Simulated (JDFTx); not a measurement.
Runs of JDFTx 1.7.0 (patched build) on HgS. The structure is cubic, space group Fm-3m (No. 225). The conventional cell has a = 5.582 Å, b = 5.582 Å, c = 5.582 Å, α = 90.00°, β = 90.00°, γ = 90.00°. Hg (site symmetry m-3m) has 6 S at 2.79 Å as nearest neighbours. S (site symmetry m-3m) has 6 Hg at 2.79 Å as nearest neighbours. Measurements of this composition are mostly on another form, of space group No. 152.

```tsv
task	level	potentials or basis	k mesh	cutoff (eV)	band ratio of the Davidson solver	max SCF steps	SCF threshold on the energy	solver of the electrons	further solve for the empty bands	mesh quality	gap on the mesh (eV)	pressure (GPa)
single point	PBEsol	PseudoDojo-SR-PBEsol-0.4.1-standard	8 × 8 × 8	898	-	100	1e-09 Ha	scf	yes	not flagged	none	-5.0
single point	TASK	SG15-PBE-1.2	5 × 5 × 5	1088	-	100	1e-09 Ha	scf	yes	coarse	none	3.2
single point	r2SCAN	SG15-PBE-1.2	5 × 5 × 5	1088	-	100	1e-09 Ha	scf	yes	coarse	none	-2.3
single point	LDA	PseudoDojo-SR-LDA-0.4.1-standard	8 × 8 × 8	816	-	100	1e-09 Ha	scf	yes	not flagged	none	(a)
single point	BLYP	PseudoDojo-SR-PBE-0.5-standard	8 × 8 × 8	898	-	100	1e-09 Ha	scf	yes	not flagged	none	(b)
```

Alike in all rows: no spin polarisation; cell as given; smearing fermi-dirac 0.05 eV.

Problem. Estimate the missing entries.

Solution. (a) -7.4; (b) 4.9.

Caveats: some runs use coarse meshes; the potentials were made for another functional, which shifts forces and pressure (some runs); the empty levels aren't tightly converged (some runs).

A k mesh can miss the band edges, and the runs leave out spin-orbit coupling on Hg.

A gap of «none» marks a metal or a gap under the smearing width.

Runs at the PBE level aren't shown here.

Wall-clock times with 2 atoms in the input: BLYP single point, 70 s; LDA single point, 78 s; PBEsol single point, 83 s; TASK single point, 5.2 min; r2SCAN single point, 6.4 min. They ran on one thread of Arm Neoverse V1 or Arm Neoverse V2. Launch command: `jdftx -c 1 -i HgS.in -o HgS.out`. The times give a sense of scale, and aren't a controlled comparison. The hosts were shared with other jobs.
